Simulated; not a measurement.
# Sn: lattice vibrations and screening, part 2 of 3

Aim: for Sn, find the equilibrium cell, relax to small forces and stress and get the zone-centre modes.

DFT r2SCAN, scalar-relativistic, plane waves, PAW. Earlier steps stand in the parts before.

## (3) Relaxing cell and atoms

Input file input.yaml:

```yaml
crystal:
  lattice:
    - [-2.919644075, 2.919644075, 1.5938]
    - [2.919644075, -2.919644075, 1.5938]
    - [2.919644075, 2.919644075, -1.5938]
  atoms:
    - { symbol: Sn, position: [0.0, 0.0, 0.0] }
    - { symbol: Sn, position: [0.75, 0.25, 0.5] }
basis:
  ecutwfc: 500
kpoints:
  mp_grid: { grid: [16, 16, 16] }
hamiltonian:
  xc: r2scan
scf:
  occupations: { method: gaussian, width: 0.1 }
output:
  forces: true
  stress: true
  eigenvalues: true
relax:
  adjacent_minimum: "off"
  f_tol: 0.005
  max_steps: 80
  cell: { stress_tol: 0.05 }
```

Started as:

```bash
dft run input.yaml --threads 2 --pin off --max-ram 5120MiB --backend cpu --events-out ev --progress --plain --runs-dir out
```

Standard output:

```text
Warning: RAYON_NUM_THREADS=2 ignored (pool sized by the plan → 2); use --threads N
Engine: dft, x86_64-unknown-linux-gnu
Pseudopotentials: kind: paw
Pseudopotential: Sn, paw, valence charge 14, recommended cutoff 500 eV (meta_gga), Sn.paw
Functional definition: r2SCAN
  parameter k0 = 0.174
  parameter k1 = 0.065
  parameter a1 = 4.9479
  exchange = r2scan_x(k0 = k0, k1 = k1, a1 = a1)
  correlation = r2scan_c
Crystal: 2 atoms, lattice volume = 54.344 Å³
Basis set: ecut = 500 eV, 1365 PW (Γ), exchange–correlation on 144×144×144 points (64 copies of the dense FFT grid, shifted against one another)
Bands: 18, of which v1, the nominal top of the filled ones, is band 14 counted from 1 (13 counted from 0)
Symmetry: 16 space group operations
Space group: I41/amd (ITA 141), of the structure as read, at distance tolerance 3.8e-5 Å
k-points: 349 of 4096
Non-local potential: Sn, projectors of the file, l = 0: 2, l = 1: 2, l = 2: 2, l = 3: 2
PAW form: soft (Blöchl's): semilocal exchange-correlation on the pseudo side does not see the compensation charge
PAW frozen core: Sn, regenerated for the run's functional (the file was generated under x = pbe(κ = 0.804, μ = 0.2195149727645171), c = pbe(β = 0.06672455060314922))
PAW one-centre angular grid: Sn, 590 points (default); XC on 249 of its mesh's 2787 points in the sphere
Initial density: superposition of atomic densities (neutral atoms: chi_scale 0, normalization atom), corrected by the library's trained network
Initial wavefunctions: pseudopotential atomic-orbital guess
Functional: x = r2scan, c = r2scan; τ floored in thin density (d = 2e-4 eV/Å³)
SCF iter   1: F=—  HF=-12077.011357 eV  |F-HF|=—  |Δ(HF+E_count)|=         —  Δρ=5.57e-3  dr2=7.19e-3  dr2_τ=1.70e-3  ethr=1.77e-3  ⟨swp⟩=5.6  Hψ=31309  notcnv=0
preconditioner: auto → Kerker (q_TF=auto, 2.443 Å⁻¹)  [metal: Δε(μ)=0.009 eV  Ē_g=21.159 eV  σ=0.100 eV  W_gap=0.05  n_scr=16 (ndim 8)  ℏωp=26.7 eV  f_vac=0.000  D(μ)=0.85/eV (n_scr^D=4)]
SCF iter   2: F=—  HF=-12077.031795 eV  |F-HF|=—  |Δ(HF+E_count)|=   2.04e-2  Δρ=2.66e-3  dr2=1.97e-3  dr2_τ=4.24e-5  ethr=2.57e-5  ⟨swp⟩=2.0  Hψ=15042  notcnv=0  defer=45
SCF iter   3: F=—  HF=-12077.032571 eV  |F-HF|=—  |Δ(HF+E_count)|=   7.76e-4  Δρ=9.69e-4  dr2=3.53e-4  dr2_τ=1.26e-5  ethr=7.05e-6  ⟨swp⟩=2.0  Hψ=7221  notcnv=0  defer=45
SCF iter   4: F=—  HF=-12077.032653 eV  |F-HF|=—  |Δ(HF+E_count)|=   8.19e-5  Δρ=1.90e-4  dr2=2.54e-5  dr2_τ=1.40e-7  ethr=1.26e-6  ⟨swp⟩=3.0  Hψ=11151  notcnv=0  defer=45
SCF iter   5: F=—  HF=-12077.032669 eV  |F-HF|=—  |Δ(HF+E_count)|=   1.57e-5  Δρ=8.04e-5  dr2=3.05e-6  dr2_τ=7.97e-8  ethr=9.08e-8  ⟨swp⟩=3.0  Hψ=11279  notcnv=0  defer=45
SCF iter   6: F=-12077.032670 eV  HF=-12077.032670 eV  |F-HF|=3.92e-8  |Δ(HF+E_count)|=   1.02e-6  Δρ=1.31e-5  dr2=7.43e-8  dr2_τ=2.06e-9  ethr=3.57e-10  ⟨swp⟩=4.6  Hψ=29879  notcnv=0
SCF 1 converged in 6 iterations: F = -12077.032670 eV  dr2 = 7.43e-8
relax step   1: F+E_penalty+E_count = -12077.03267000 eV  Δ(F+E_penalty+E_count) = +0.000e0 eV  max|allowed force component| = 1.388e-17 eV/Å  Δτ_max = 0.0000 Å  P = +0.845 GPa  Ω = 54.344 Å³  (6 SCF iters, dr2 threshold 1.00e-7 eV, accepted)
Crystal: 2 atoms, lattice volume = 55.565 Å³
Basis set: ecut = 500 eV, 1389 PW (Γ), exchange–correlation on 144×144×144 points (64 copies of the dense FFT grid, shifted against one another)
Initial density: handed on by an earlier stage of this run
Initial wavefunctions: those handed on with the density
iter 1 solved again at ethr=4.34e-7 eV; its pass at ethr=3.10e-3 eV (dr2=1.22e-4 eV) is discarded
SCF iter   1: F=—  HF=-12077.024901 eV  |F-HF|=—  |Δ(HF+E_count)|=         —  Δρ=4.86e-4  dr2=1.35e-4  dr2_τ=2.59e-3  ethr=4.34e-7  ⟨swp⟩=2.8  Hψ=43301  notcnv=0
preconditioner: auto → Kerker (q_TF=auto, 2.434 Å⁻¹)  [metal: Δε(μ)=0.008 eV  Ē_g=21.009 eV  σ=0.100 eV  W_gap=0.04  n_scr=16 (ndim 8)  ℏωp=26.4 eV  f_vac=0.000  D(μ)=0.93/eV (n_scr^D=4)]
SCF iter   2: F=—  HF=-12077.034899 eV  |F-HF|=—  |Δ(HF+E_count)|=   1.00e-2  Δρ=4.73e-4  dr2=9.39e-5  dr2_τ=5.50e-7  ethr=4.34e-7  ⟨swp⟩=3.0  Hψ=11910  notcnv=0
SCF iter   3: F=—  HF=-12077.034930 eV  |F-HF|=—  |Δ(HF+E_count)|=   3.13e-5  Δρ=2.33e-4  dr2=2.50e-5  dr2_τ=2.82e-7  ethr=3.35e-7  ⟨swp⟩=1.0  Hψ=6282  notcnv=0
SCF iter   4: F=—  HF=-12077.034941 eV  |F-HF|=—  |Δ(HF+E_count)|=   1.16e-5  Δρ=3.68e-5  dr2=7.52e-7  dr2_τ=8.55e-9  ethr=8.94e-8  ⟨swp⟩=2.0  Hψ=7645  notcnv=0
SCF iter   5: F=-12077.034942 eV  HF=-12077.034942 eV  |F-HF|=4.31e-9  |Δ(HF+E_count)|=   4.38e-7  Δρ=1.11e-5  dr2=1.08e-7  dr2_τ=1.41e-9  ethr=7.14e-10  ⟨swp⟩=6.7  Hψ=29862  notcnv=0
SCF 2 converged in 5 iterations: F = -12077.034942 eV  dr2 = 1.08e-7
relax step   2: F+E_penalty+E_count = -12077.03494192 eV  Δ(F+E_penalty+E_count) = -2.272e-3 eV  max|allowed force component| = 1.388e-17 eV/Å  Δτ_max = 0.0000 Å  P = -0.397 GPa  Ω = 55.565 Å³  energy of the carried Pulay correction = -3.036e-5 eV  (5 SCF iters, dr2 threshold 2.00e-7 eV, accepted)
Crystal: 2 atoms, lattice volume = 55.188 Å³
iter 1 solved again at ethr=4.16e-8 eV; its pass at ethr=3.10e-3 eV (dr2=1.16e-5 eV) is discarded
SCF iter   1: F=—  HF=-12077.034622 eV  |F-HF|=—  |Δ(HF+E_count)|=         —  Δρ=9.78e-5  dr2=3.28e-6  dr2_τ=2.18e-4  ethr=4.16e-8  ⟨swp⟩=3.3  Hψ=38892  notcnv=0
preconditioner: auto → Kerker (q_TF=auto, 2.437 Å⁻¹)  [metal: Δε(μ)=0.014 eV  Ē_g=21.036 eV  σ=0.100 eV  W_gap=0.08  n_scr=16 (ndim 8)  ℏωp=26.4 eV  f_vac=0.000  D(μ)=0.92/eV (n_scr^D=4)]
SCF iter   2: F=—  HF=-12077.035457 eV  |F-HF|=—  |Δ(HF+E_count)|=   8.35e-4  Δρ=1.27e-4  dr2=5.76e-6  dr2_τ=3.24e-8  ethr=1.17e-8  ⟨swp⟩=3.0  Hψ=12395  notcnv=0
SCF iter   3: F=—  HF=-12077.035457 eV  |F-HF|=—  |Δ(HF+E_count)|=   8.94e-7  Δρ=1.06e-4  dr2=4.16e-6  dr2_τ=2.26e-8  ethr=1.17e-8  ⟨swp⟩=1.0  Hψ=6282  notcnv=0
SCF iter   4: F=—  HF=-12077.035459 eV  |F-HF|=—  |Δ(HF+E_count)|=   1.55e-6  Δρ=6.02e-5  dr2=1.46e-6  dr2_τ=2.03e-8  ethr=1.17e-8  ⟨swp⟩=1.0  Hψ=6282  notcnv=0
SCF iter   5: F=—  HF=-12077.035459 eV  |F-HF|=—  |Δ(HF+E_count)|=   3.53e-7  Δρ=5.10e-5  dr2=9.94e-7  dr2_τ=1.67e-8  ethr=5.20e-9  ⟨swp⟩=1.0  Hψ=6282  notcnv=0
SCF iter   6: F=—  HF=-12077.035460 eV  |F-HF|=—  |Δ(HF+E_count)|=   2.69e-7  Δρ=4.39e-5  dr2=7.21e-7  dr2_τ=1.18e-8  ethr=3.55e-9  ⟨swp⟩=1.0  Hψ=6282  notcnv=0
SCF iter   7: F=—  HF=-12077.035460 eV  |F-HF|=—  |Δ(HF+E_count)|=   1.97e-7  Δρ=3.79e-5  dr2=5.35e-7  dr2_τ=8.60e-9  ethr=2.58e-9  ⟨swp⟩=1.0  Hψ=6282  notcnv=0
SCF iter   8: F=—  HF=-12077.035460 eV  |F-HF|=—  |Δ(HF+E_count)|=   2.44e-7  Δρ=2.85e-5  dr2=3.04e-7  dr2_τ=4.91e-9  ethr=1.91e-9  ⟨swp⟩=1.0  Hψ=6282  notcnv=0
SCF iter   9: F=-12077.035460 eV  HF=-12077.035460 eV  |F-HF|=7.36e-9  |Δ(HF+E_count)|=   3.15e-7  Δρ=4.35e-6  dr2=7.29e-9  dr2_τ=1.44e-10  ethr=7.14e-10  ⟨swp⟩=3.0  Hψ=22636  notcnv=0
SCF 3 converged in 9 iterations: F = -12077.035460 eV  dr2 = 7.29e-9
relax step   3: F+E_penalty+E_count = -12077.03546043 eV  Δ(F+E_penalty+E_count) = -5.185e-4 eV  max|allowed force component| = 1.388e-17 eV/Å  Δτ_max = 0.0000 Å  P = -0.035 GPa  Ω = 55.188 Å³  energy of the carried Pulay correction = -2.107e-5 eV  (9 SCF iters, dr2 threshold 2.00e-7 eV, accepted)
Crystal: 2 atoms, lattice volume = 55.149 Å³
iter 1 solved again at ethr=3.84e-9 eV; its pass at ethr=3.10e-3 eV (dr2=1.08e-6 eV) is discarded
SCF iter   1: F=—  HF=-12077.035457 eV  |F-HF|=—  |Δ(HF+E_count)|=         —  Δρ=4.51e-5  dr2=1.84e-6  dr2_τ=7.42e-6  ethr=3.84e-9  ⟨swp⟩=3.0  Hψ=38802  notcnv=0
preconditioner: auto → Kerker (q_TF=auto, 2.437 Å⁻¹)  [metal: Δε(μ)=0.017 eV  Ē_g=21.040 eV  σ=0.100 eV  W_gap=0.09  n_scr=16 (ndim 8)  ℏωp=26.5 eV  f_vac=0.000  D(μ)=0.92/eV (n_scr^D=4)]
SCF iter   2: F=—  HF=-12077.035480 eV  |F-HF|=—  |Δ(HF+E_count)|=   2.24e-5  Δρ=2.44e-5  dr2=3.90e-7  dr2_τ=2.84e-9  ethr=3.84e-9  ⟨swp⟩=2.1  Hψ=11157  notcnv=0
SCF iter   3: F=—  HF=-12077.035480 eV  |F-HF|=—  |Δ(HF+E_count)|=   4.18e-8  Δρ=9.70e-6  dr2=8.37e-8  dr2_τ=1.59e-9  ethr=1.39e-9  ⟨swp⟩=2.0  Hψ=7139  notcnv=0
SCF iter   4: F=-12077.035480 eV  HF=-12077.035480 eV  |F-HF|=1.76e-9  |Δ(HF+E_count)|=   1.43e-9  Δρ=3.76e-6  dr2=1.15e-8  dr2_τ=9.82e-11  ethr=8.54e-11  ⟨swp⟩=5.5  Hψ=23103  notcnv=0
SCF 4 converged in 4 iterations: F = -12077.035480 eV  dr2 = 1.15e-8
relax step   4: F+E_penalty+E_count = -12077.03547975 eV  Δ(F+E_penalty+E_count) = -1.932e-5 eV  max|allowed force component| = 1.388e-17 eV/Å  Δτ_max = 0.0000 Å  P = +0.000 GPa  Ω = 55.149 Å³  energy of the carried Pulay correction = -2.014e-5 eV  (4 SCF iters, dr2 threshold 2.39e-8 eV, accepted)
Initial wavefunctions: pseudopotential atomic-orbital guess (no wavefunctions were taken with the density)
iter 1 solved again at ethr=1.73e-7 eV; its pass at ethr=3.10e-3 eV (dr2=4.86e-5 eV) is discarded
SCF iter   1: F=—  HF=-12077.035503 eV  |F-HF|=—  |Δ(HF+E_count)|=         —  Δρ=6.75e-6  dr2=1.41e-8  dr2_τ=1.08e-8  ethr=1.73e-7  ⟨swp⟩=2.9  Hψ=46585  notcnv=0
eigensolver tolerance schedule: the retry pair's looser diagonalisation over-reported the residual by 3443.02 of it (diagonalisation noise at 0.24 of the residual, at the tolerance the schedule requests for it); recorded, not acted on — ethr = c·dr2/N_el stays at c = 1.0e-1
SCF iter   2: F=—  HF=-12077.035503 eV  |F-HF|=—  |Δ(HF+E_count)|=  7.00e-10  Δρ=3.79e-6  dr2=7.04e-9  dr2_τ=1.93e-10  ethr=5.04e-11  ⟨swp⟩=2.8  Hψ=12214  notcnv=0
SCF iter   3: F=—  HF=-12077.035503 eV  |F-HF|=—  |Δ(HF+E_count)|=   3.39e-9  Δρ=1.29e-6  dr2=1.33e-9  dr2_τ=3.50e-11  ethr=2.52e-11  ⟨swp⟩=2.0  Hψ=7608  notcnv=0
SCF iter   4: F=—  HF=-12077.035503 eV  |F-HF|=—  |Δ(HF+E_count)|=  3.49e-10  Δρ=4.82e-7  dr2=6.56e-11  dr2_τ=5.21e-12  ethr=4.74e-12  ⟨swp⟩=2.0  Hψ=7690  notcnv=0
SCF iter   5: F=-12077.035503 eV  HF=-12077.035503 eV  |F-HF|=3.64e-12  |Δ(HF+E_count)|=  1.06e-10  Δρ=7.47e-8  dr2=2.80e-12  dr2_τ=2.36e-13  ethr=1.00e-12  ⟨swp⟩=6.8  Hψ=31615  notcnv=0
SCF 5 converged in 5 iterations: F = -12077.035503 eV  dr2 = 2.80e-12
relax step   5: F+E_penalty+E_count = -12077.03550282 eV  Δ(F+E_penalty+E_count) = -2.307e-5 eV  max|allowed force component| = 1.388e-17 eV/Å  Δτ_max = 0.0000 Å  P = +0.001 GPa  Ω = 55.149 Å³  stress off target by 4.35e-3 GPa  SCF on the basis re-selected at this cell (its energy is not comparable with the rows above)  (5 SCF iters)
basis re-selected at this cell: Δ(F+E_penalty+E_count) = -2.307e-5 eV, ΔP = +0.001 GPa vs the last step (what re-selecting the basis moved, of the pressure what is left beyond the Pulay correction that the steps carried, after the strain that the cell walked since its last selection, with what the two solves' SCF thresholds leave and, on support functions, any second-order correction that the steps lacked; it is no measure of the basis error at this ecutwfc). This SCF's stress stands 4.35e-3 GPa from its target on what of the cell is left free (relax.cell.stress_tol is 5.00e-2 GPa) and its largest allowed force component is 1.39e-17 eV/Å (relax.f_tol is 5.00e-3 eV/Å): within both
SCF converged after 5 iterations
Free energy (F): -12077.035503 eV
Harris-Foulkes:  -12077.035503 eV  (|F-HF|=3.64e-12)
Internal energy: -12077.030894 eV  (E = F + TS)
E sigma→0 (E₀):  -12077.033198 eV
Entropy (-TS):   -0.004609 eV (-2.305 meV/atom)
Fermi energy:    10.450467 eV
--- Per-component energies (eV) ---
  E_band       = -188.514219
  E_kinetic    = 372.533602
  E_local      = -1722.863760  (includes V_loc(G=0)·N_el)
  E_nonlocal   = -65.644970
  E_hartree    = 1075.332091
  E_xc         = -749.242968
  E_vxc        = -208.830677  (∫ρ·V_xc dr)
  E_paw        = -8318.468069  (= ΣΔE_a)
  E_vpaw       = -727.647839  (= ΣTr[D̂ρ^β])
  E_aug_tail   = -0.000001  (compensation charges beyond the density's cutoff)
  E_vtau       = 13.275284  (kinetic-family band-sum trace: ∫τ·v_τ [+ j·A + Jᵃ·Aᵃ] dr)
  E_ewald      = -2670.147459
  E_core_change = 1.470640  (= ΣΔE_core)
  E_smearing   = -0.004609  (= −TS)
  E_closure    = 0.000000  (closes the sum)
  Σ components = -12077.035503   (vs F -12077.035503, Δ=0.00e0)
--- Forces (eV/Å), atoms counted from 1 ---
  atom   1  Sn    -0.00000000     0.00000000    -0.00000000
  atom   2  Sn     0.00000000     0.00000000     0.00000000
  max |Σ_I F_I| component: 1.39e-17 eV/Å
--- Stress (GPa, compression-positive) ---
        0.003701       0.000000       0.000000
        0.000000       0.003701      -0.000000
        0.000000      -0.000000      -0.004350
  P = ⅓ Tr σ = 0.0010 GPa (0.010 kbar)
--- Band table (eV; the first three rows and the last of 349) ---
  k-point 0: bands = ["-11.9558", "-11.8779", "-11.8265", "-11.8236", "-11.6607", "-11.6607", "-11.6514", "-11.6514", "-11.5645", "-11.4538", "-1.1098", "6.6616", "8.2937", "8.2937", "13.7881", "16.8489", "16.8489", "17.6645"]
  k-point 1: bands = ["-11.9525", "-11.8784", "-11.8257", "-11.8237", "-11.6622", "-11.6589", "-11.6505", "-11.6502", "-11.5664", "-11.4572", "-1.0734", "6.2981", "8.3372", "8.5950", "13.9502", "16.4420", "16.6461", "17.7104"]
  k-point 2: bands = ["-11.9426", "-11.8799", "-11.8312", "-11.8156", "-11.6671", "-11.6542", "-11.6482", "-11.6466", "-11.5722", "-11.4671", "-0.9643", "5.5757", "8.4671", "9.1384", "14.4287", "15.6746", "16.1324", "17.5814"]
  k-point 348: bands = ["-11.8894", "-11.8894", "-11.6887", "-11.6887", "-11.6756", "-11.6756", "-11.6578", "-11.6578", "-11.6471", "-11.6471", "2.5690", "2.5690", "5.4860", "5.4860", "15.8606", "15.8606", "20.1250", "20.1250"]
--- Relaxed structure (4 steps of the walk, 4 accepted, 1 SCFs on fresh bases) ---
  F+E_penalty+E_count = -12077.03550282 eV   max|allowed force component| = 1.388e-17 eV/Å   (the final SCF, on the basis selected at the relaxed cell)
  cell:  # Å, volume = 55.1494 Å³
    - [-2.942811720099623, 2.942811720099623, 1.5920463845481818]
    - [2.942811720099623, -2.942811720099623, 1.5920463845481818]
    - [2.942811720099623, 2.942811720099623, -1.5920463845481818]
  atoms:
    - { symbol: Sn, position: [7.278778835876437e-35, 8.515614064062965e-35, 3.710505684559582e-35] }
    - { symbol: Sn, position: [0.75, 0.25000000000000006, 0.5] }
```

Run time: 1.9 min. Hardware: 2 threads of Intel Xeon Platinum 8259CL at 2.50GHz (Skylake/Cascade Lake), shared host; peak memory 0.93 GiB.

The steps of the relaxation:

| step | E - E(step 1) (eV/cell) | largest force component (eV/Å) | pressure (GPa) | volume (Å³) |
| --- | --- | --- | --- | --- |
| 1 | 0.0000 | 0.0000 | 0.84 | 54.34 |
| 2 | -0.0023 | 0.0000 | -0.40 | 55.56 |
| 3 | -0.0028 | 0.0000 | -0.04 | 55.19 |
| 4 | -0.0028 | 0.0000 | 0.00 | 55.15 |
| 5 | -0.0028 | 0.0000 | 0.00 | 55.15 |

Step 1 is the start. Step 5 repeats the geometry before it on a plane-wave basis chosen anew for that cell, so its energy need not be comparable with the rows above.

Lengths and angles in the start's conventional setting:

|  | before | after | change |
| --- | --- | --- | --- |
| a (Å) | 5.839 | 5.886 | +0.8 % |
| b (Å) | 5.839 | 5.886 | +0.8 % |
| c (Å) | 3.188 | 3.184 | -0.1 % |
| volume (Å³/atom) | 27.17 | 27.57 | +1.5 % |
| shortest distance (Å) | 3.026 | 3.049 | +0.7 % |
| space group (0.01 Å) | I4_1/amd | I4_1/amd | same |

The run keeps the 16 symmetry operations of the start, so it could not have lowered the symmetry.

(Part 2 of 3 ends here.)
